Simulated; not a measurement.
**How long does this run take?**

```yaml
crystal:
  lattice:
    - [-4.7605, -2.7484759565, 4.3318666667]
    - [4.7605, -2.7484759565, 4.3318666667]
    - [0.0, 5.4969519129, 4.3318666667]
  atoms:
    - { symbol: Si, position: [0.35216, 0.35216, 0.35216] }
    - { symbol: Al, position: [0.85216, 0.85216, 0.35216] }
    - { symbol: Al, position: [0.85216, 0.35216, 0.85216] }
    - { symbol: Al, position: [0.35216, 0.85216, 0.85216] }
    - { symbol: Al, position: [0.14784, 0.14784, 0.14784] }
    - { symbol: Al, position: [0.64784, 0.64784, 0.14784] }
    - { symbol: Al, position: [0.64784, 0.14784, 0.64784] }
    - { symbol: Al, position: [0.14784, 0.64784, 0.64784] }
    - { symbol: Al, position: [0.64784, 0.64784, 0.64784] }
    - { symbol: Al, position: [0.14784, 0.14784, 0.64784] }
    - { symbol: Al, position: [0.14784, 0.64784, 0.14784] }
    - { symbol: Al, position: [0.64784, 0.14784, 0.14784] }
    - { symbol: Al, position: [0.85216, 0.85216, 0.85216] }
    - { symbol: Al, position: [0.35216, 0.35216, 0.85216] }
    - { symbol: Al, position: [0.35216, 0.85216, 0.35216] }
    - { symbol: Al, position: [0.85216, 0.35216, 0.35216] }
    - { symbol: O, position: [0.59666, 0.40334, 0.75] }
    - { symbol: O, position: [0.09666, 0.90334, 0.75] }
    - { symbol: O, position: [0.09666, 0.40334, 0.25] }
    - { symbol: O, position: [0.59666, 0.90334, 0.25] }
    - { symbol: O, position: [0.75, 0.59666, 0.40334] }
    - { symbol: O, position: [0.25, 0.09666, 0.40334] }
    - { symbol: O, position: [0.25, 0.59666, 0.90334] }
    - { symbol: O, position: [0.75, 0.09666, 0.90334] }
    - { symbol: O, position: [0.40334, 0.75, 0.59666] }
    - { symbol: O, position: [0.90334, 0.25, 0.59666] }
    - { symbol: O, position: [0.90334, 0.75, 0.09666] }
    - { symbol: O, position: [0.40334, 0.25, 0.09666] }
    - { symbol: O, position: [0.40334, 0.59666, 0.25] }
    - { symbol: O, position: [0.90334, 0.09666, 0.25] }
    - { symbol: O, position: [0.90334, 0.59666, 0.75] }
    - { symbol: O, position: [0.40334, 0.09666, 0.75] }
    - { symbol: O, position: [0.25, 0.40334, 0.59666] }
    - { symbol: O, position: [0.75, 0.90334, 0.59666] }
    - { symbol: O, position: [0.75, 0.40334, 0.09666] }
    - { symbol: O, position: [0.25, 0.90334, 0.09666] }
    - { symbol: O, position: [0.59666, 0.25, 0.40334] }
    - { symbol: O, position: [0.09666, 0.75, 0.40334] }
    - { symbol: O, position: [0.09666, 0.25, 0.90334] }
    - { symbol: O, position: [0.59666, 0.75, 0.90334] }
total_charge: 1
kpoints:
  mp_grid: { grid: [4, 4, 4] }
scf:
  occupations: { method: fermi_dirac, width: 0.01 }
hamiltonian:
  xc: pbe
  pseudopotentials: { kind: paw, frozen_core: stored }
output:
  forces: true
  stress: true
  populations: true
  efg: { quadrupole_moments_barn: { Al: 0.1466, O: -0.02558 } }
relax:
  f_tol: 0.02
  max_steps: 50
```

```sh
dft run input.yaml --threads 4 --pin off --max-ram 8192MiB --backend cpu --events-out ev --progress --plain --runs-dir out
```

It runs on 4 threads of AMD EPYC 9R45 (Zen 5) (x86_64; 16 cores open to the job, memory cap 8.0 GiB, no GPU), a shared host with a load of 0.2 a core.

Q: How much time and memory should be set aside?

A: About 20 s of wall time (76 s of CPU time) and 1.6 GiB. The run holds 192 valence electrons in 136 bands, about 6681 plane waves a k-point and 14 irreducible k-points, and took 28 SCF iterations, over 5 ionic steps. Times on a shared host vary by tens of per cent.
